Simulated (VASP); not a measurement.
BPO4:

```
P O B
1.0
    -2.16600    2.16600    3.32000
     2.16600   -2.16600    3.32000
     2.16600    2.16600   -3.32000
P O B
1 4 1
Cartesian
  0.0000 0.0000 0.0000
  3.2057 0.5978 -0.8698
  1.5682 1.0397 4.1898
  -1.0397 1.5682 2.4502
  0.5978 1.1263 0.8698
  0.0000 2.1660 1.6600
```

```yaml
Program: VASP 6.6.1
Task: relaxation of cell and atoms
Functional: PBE
Potentials_or_basis: VASP PAW PBE potentials, release 64 (P, O_s, B_s)
Cutoff: 480 eV
k_mesh: 9 × 9 × 9
Occupations: fermi-dirac, width 0.05 eV
Spin: no spin polarisation
```

At the start: pressure 8.8 GPa; volume 10.38 Å³/atom.

Task: How do energy, volume and symmetry change on relaxing?

Result: Over 29 steps the energy falls by 24.3 meV/atom and the volume is 11.15 Å³/atom (+7.4 %); space group I-4 (No. 82, to 0.05 Å).

Step by step:
| step | energy change (eV) | largest force (eV/Å) | pressure (GPa) | volume (Å³) |
| --- | --- | --- | --- | --- |
| 1 | 0.0000 | 1.4013 | 8.78 | 62.30 |
| 2 | 0.1628 | 2.3971 | -5.91 | 67.58 |
| 3 | -0.1181 | 0.3741 | 2.04 | 64.23 |
| 4 | -0.1181 | 0.3491 | 2.15 | 64.19 |
| 5 | -0.1154 | 0.5607 | -2.89 | 65.67 |
| 6 | -0.1264 | 0.2266 | -0.25 | 64.87 |
| 7 | -0.1329 | 0.1556 | -0.02 | 65.07 |
| 8 | -0.1373 | 0.1106 | 0.34 | 65.37 |
| 9 | -0.1374 | 0.1165 | 0.43 | 65.42 |
| 10 | -0.1396 | 0.1689 | 0.20 | 65.80 |
| 11 | -0.1396 | 0.1950 | 0.18 | 65.85 |
| 12 | -0.1409 | 0.1665 | 0.00 | 66.01 |
| 13 | -0.1435 | 0.0939 | -0.54 | 66.49 |
| 14 | -0.1426 | 0.1461 | -1.56 | 67.46 |
| 15 | -0.1441 | 0.0751 | -0.92 | 66.86 |
| 16 | -0.1453 | 0.0296 | -0.30 | 66.83 |
| 17 | -0.1455 | 0.0247 | 0.01 | 66.81 |
| 18 | -0.1455 | 0.0261 | 0.05 | 66.81 |
| 19 | -0.1455 | 0.0270 | 0.08 | 66.80 |
| 20 | -0.1456 | 0.0199 | 0.09 | 66.82 |
| 21 | -0.1457 | 0.0477 | 0.11 | 66.86 |
| 22 | -0.1458 | 0.0296 | 0.05 | 66.89 |
| 23 | -0.1459 | 0.0097 | -0.07 | 66.93 |
| 24 | -0.1459 | 0.0062 | -0.07 | 66.93 |
| 25 | -0.1459 | 0.0051 | -0.03 | 66.92 |
| 26 | -0.1459 | 0.0050 | -0.05 | 66.93 |
| 27 | -0.1459 | 0.0057 | -0.06 | 66.93 |
| 28 | -0.1459 | 0.0037 | -0.05 | 66.92 |
| 29 | -0.1459 | 0.0019 | 0.03 | 66.91 |

Final structure:
```cif
data_structure
_symmetry_space_group_name_H-M 'P 1'
_symmetry_Int_Tables_number 1
_cell_length_a 4.6110
_cell_length_b 4.6110
_cell_length_c 4.6110
_cell_angle_alpha 122.158
_cell_angle_beta 122.158
_cell_angle_gamma 86.302
_cell_volume 66.91
loop_
_atom_site_label
_atom_site_type_symbol
_atom_site_fract_x
_atom_site_fract_y
_atom_site_fract_z
_atom_site_occupancy
P1 P 0.00000 0.00000 0.00000 1
O1 O 0.00097 0.61445 0.86930 1
O2 O 0.86833 0.99903 0.61348 1
O3 O 0.74515 0.13167 0.13070 1
O4 O 0.38555 0.25485 0.38652 1
B1 B 0.75000 0.25000 0.50000 1
```

The PBE cell relaxation behind this (6 atoms in its input) needed 12 min of wall time on one MPI rank of AMD EPYC 9R45 (Zen 5). Launch command: `mpirun -np 1 vasp_std > vasp.out`. The host was shared with other jobs, which can slow a run.
